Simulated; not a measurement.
# MnHg: properties at the relaxed cell

One table from this session's results is given with a row withheld; the runs are named, their logs left out.

Computed with an electronic-structure code (DFT PBEsol, scalar-relativistic, plane waves, PAW, unless a step's input says otherwise).

1 further run of the same task is left out (set aside as unsound or not needed).

## The structure to begin with

Symmetry: Pm-3m, No. 221, cubic system. The conventional cell has a = 3.240 Å, b = 3.240 Å, c = 3.240 Å, α = 90.00°, β = 90.00°, γ = 90.00°. Mn (site symmetry m-3m) is surrounded by 8 Hg at 2.81 Å. Hg (site symmetry m-3m) has 8 Mn at 2.81 Å as nearest neighbours.

As a file:

```xyz
2
Lattice="3.2395 0.0000 0.0000 0.0000 3.2395 0.0000 0.0000 0.0000 3.2398" Properties=species:S:1:pos:R:3 pbc="T T T"
Mn    1.6197    1.6197    1.6199
Hg    0.0000    0.0000    0.0000
```

This cell was relaxed beforehand with the same method: volume 17.00 Å³/atom, gap on the mesh none (metal), site moments up to 3.7 μB.

The first run:

The input, input.yaml:

```yaml
crystal:
  lattice:
    - [3.239481781, 0.0, 0.0]
    - [0.0, 3.239481781, 0.0]
    - [0.0, 0.0, 3.2397823226]
  atoms:
    - { symbol: Mn, position: [0.5, 0.5, 0.5], spin: 4.04 }
    - { symbol: Hg, position: [0.0, 0.0, 0.0] }
basis:
  ecutwfc: 420
kpoints:
  mp_grid: { grid: [12, 12, 12] }
  band_path:
    path:
      - [[0.0, 0.0, 0.0], [0.0, 0.49998454, 0.0], [0.49998454, 0.49998454, 0.0], [0.0, 0.0, 0.0], [0.49998454, 0.49998454, 0.50003092], [0.0, 0.49998454, 0.0]]
      - [[0.49998454, 0.49998454, 0.50003092], [0.49998454, 0.49998454, 0.0]]
    npoints: 14
hamiltonian:
  xc: pbesol
scf:
  occupations: { method: gaussian, width: 0.1 }
  n_extra_bands: 6
output:
  forces: true
  stress: true
  eigenvalues: true
  populations: true
  dos: { projected: true, de: 0.02, nscf_kmesh: { grid: [18, 18, 18] } }
  bader: true
magnetization:
  spin_polarized: true
checkpoint:
  read: start.run
  write: ck
  compress: false
  write_wavefunctions: false
  write_every: 100000
```

Launch:

```
> dft run input.yaml --threads 1 --pin off --max-ram 2560MiB --backend cpu --events-out ev --progress --plain --runs-dir out
```

Among the steps run: Electronic structure at the relaxed geometry; Volume × 0.97; Point at V/V0 = 1.03; The cell scaled to 0.94 of its volume; Point at V/V0 = 1.06.

One of the session's tables, all rows but one given; the rest of the session is left out.

It belongs to the step «Fit of the equation of state». 

| volume (Å³/atom) | energy above the lowest point (meV/atom) | pressure (GPa) | largest moment (μB) |
| --- | --- | --- | --- |
| 15.980 | 22.7 | 6.84 | 3.50 |
| 16.490 | ? | ? | ? |
| 17.000 | 0.0 | 0.02 | 3.67 |
| 17.510 | 4.3 | -2.39 | 3.76 |
| 18.020 | 14.0 | -4.10 | 3.85 |

**Question.** Estimate the row for volume (Å³/atom) = 16.490.

Worked estimate for «energy above the lowest point (meV/atom)». A straight line through the neighbours (15.980, 22.7) and (17.000, 0.0) gives 22.7 + (0.0 − 22.7) × (16.490 − 15.980) / (17.000 − 15.980) = 11.4; a parabola fitted to 3 rows on both sides gives 6.1.

The run gave: energy above the lowest point (meV/atom): 5.5; pressure (GPa): 3.51; largest moment (μB): 3.62. In «energy above the lowest point (meV/atom)» the line misses by +5.9 and the parabola by +0.6.

To keep in mind: The projections leave out shells that the potentials don't hold, such as empty d states. Warnings in the runs' records: stability check not made.

Time and hardware: 6 of the runs behind this (inputs of 2 atoms) needed 35 s to 2.8 min of wall time each (median 36 s), on one thread of Arm Neoverse V1 or Arm Neoverse V2. Of these: PBEsol fixed-volume relaxation (4 runs), 35 to 36 s each; PBEsol cell relaxation, 2.8 min. The times give a sense of scale, and aren't a controlled comparison. The hosts were shared, and the program was a development build.
